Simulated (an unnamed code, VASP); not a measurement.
**Cr in VASP and in the unnamed code**

INCAR

```
PREC     = Accurate       # precision mode
ENCUT    = 520            # plane-wave cutoff, eV
EDIFF    = 1E-7           # SCF threshold, eV
ISMEAR   = 0              # smearing method
SIGMA    = 0.15           # smearing width, eV
LREAL    = F              # projectors in reciprocal space
LASPH    = T              # aspherical terms in the spheres
NELM     = 60             # most SCF steps
ALGO     = Fast           # electronic algorithm
ISIF     = 2              # what is computed and relaxed
LWAVE    = F              # write WAVECAR
LCHARG   = F              # write CHGCAR
GGA      = PE             # functional
NBANDS   = 12             # bands
```

Contents of KPOINTS:

```
Automatic mesh
0
Gamma
  24 24 24
```

File POSCAR:

```
Cr
1.0
   -1.3842720000      1.3842720000      1.5573060000
    1.3842720000     -1.3842720000      1.5573060000
    1.3842720000      1.3842720000     -1.5573060000
Cr
1
Direct
    0.0000000000      0.0000000000      0.0000000000
```

Input for the unnamed code:

```yaml
crystal:
  lattice:
    - [-1.384272, 1.384272, 1.557306]
    - [1.384272, -1.384272, 1.557306]
    - [1.384272, 1.384272, -1.557306]
  atoms:
    - { symbol: Cr, position: [0.0, 0.0, 0.0] }
basis:
  ecutwfc: 420
kpoints:
  mp_grid: { grid: [24, 24, 24] }
hamiltonian:
  xc: pbe
scf:
  occupations: { method: gaussian, width: 0.15 }
output:
  forces: true
  stress: true
  eigenvalues: true
```

Change from the starting cell: strain -0.040 along x and y, +0.080 along z, atoms carried along.

Alike in both runs: task single point; functional PBE; k mesh 24 × 24 × 24; occupations gaussian, width 0.15 eV; no spin polarisation.

```csv
,VASP,unnamed code
version,VASP 6.6.1,unnamed code
potentials or method,"VASP PAW PBE potentials, release 64 (Cr_pv)","scalar-relativistic, plane waves, PAW"
plane-wave cutoff (eV),520,420
valence electrons in the cell,12,14
```

|  | VASP | unnamed code | unnamed code less VASP |
| --- | --- | --- | --- |
| gap on the k mesh at the Fermi level (eV) | none | none | - |
| pressure (GPa) | -6.3 | -5.9 | +0.39 |
| largest component of the traceless stress (GPa) | 20.59 | 20.71 | +0.126 |

A gap of «none» marks a metal or a gap that the smearing closes. The two sets of potentials don't hold the same shells in valence.

Caveats: the run has no spin polarisation. Spin polarisation is off, so any magnetic state and its effect on volume and gap are missing.

How long it took:

|  | VASP | unnamed code |
| --- | --- | --- |
| wall time | not given | 8.4 s |
| run on | 1 core | 1 thread |
| processor | Intel Xeon 6975P-C (Granite Rapids) | Arm Neoverse V2 |
| launch command | `mpirun -np 1 vasp_std > vasp.out` | `dft run input.yaml --threads 1 --pin off --max-ram 2560MiB --backend cpu --events-out ev --progress --plain --runs-dir out` |

Each run was timed once on a shared host, so it is rough. A time includes anything else that the run computed. The unnamed code was a development build.
